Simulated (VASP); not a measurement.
A run of VASP 6.6.1 is set up as follows.

File POSCAR:

```
MgSe
1.0
    4.2214672133      0.0000000000      0.0000000000
   -2.1107336067      3.6558978480      0.0000000000
    0.0000000000      0.0000000000      6.8167178300
Se Mg
2 2
Direct
    0.3333333333      0.6666666667      0.3766877600
    0.6666666667      0.3333333333      0.8766877600
    0.3333333333      0.6666666667      0.9983122400
    0.6666666667      0.3333333333      0.4983122400
```

INCAR.step1

```
SYSTEM = MgSe
ALGO = Normal
EDIFF = 1E-5
ENCUT = 520
GGA = PE
ISIF = 2
ISMEAR = 0
LASPH = .TRUE.
LCHARG = .FALSE.
LREAL = .FALSE.
LWAVE = .TRUE.
NBANDS = 16
NELM = 100
PREC = Accurate
SIGMA = 0.02
```

INCAR.step2

```
SYSTEM = MgSe
ALGO = Normal
EDIFF = 1E-6
ENCUT = 520
GGA = PE
HFSCREEN = 0.2
ISIF = 2
ISMEAR = 0
ISTART = 1
LASPH = .TRUE.
LCHARG = .FALSE.
LHFCALC = .TRUE.
LREAL = .FALSE.
LWAVE = .FALSE.
NBANDS = 16
NELM = 100
PREC = Accurate
PRECFOCK = Fast
SIGMA = 0.02
```

The input KPOINTS:

```
k-points
0
G
  4 4 2
  0 0 0
```

Potentials or basis: VASP PAW PBE potentials, release 64 (Se, Mg).

Run with:

```sh
$ cat potpaw_PBE.64/Se/POTCAR potpaw_PBE.64/Mg/POTCAR > POTCAR
$ cp INCAR.step1 INCAR
$ mpirun -np 1 vasp_std > vasp.out
$ cp INCAR.step2 INCAR
$ mpirun -np 1 vasp_std > vasp.out
```

(1) What does it give for the largest force?

(2) Estimate the pressure.

(3) Predict the band gap on the k mesh.

Results:

(1) 0.010 eV/Å.

(2) 0.0 GPa.

(3) 3.65 eV, direct.

Caveat: the k mesh is coarse (spacing up to 0.46 Å⁻¹), so the values aren't converged, least of all with exact exchange; the PAW data sets were made with another functional, which shifts forces and pressure a little.

Time and hardware: the HSE06 single point behind this (4 atoms in its input) took 2 min of wall time on one MPI rank of Intel Xeon Platinum 8488C (Sapphire Rapids). The host was shared with other jobs, which can slow a run.
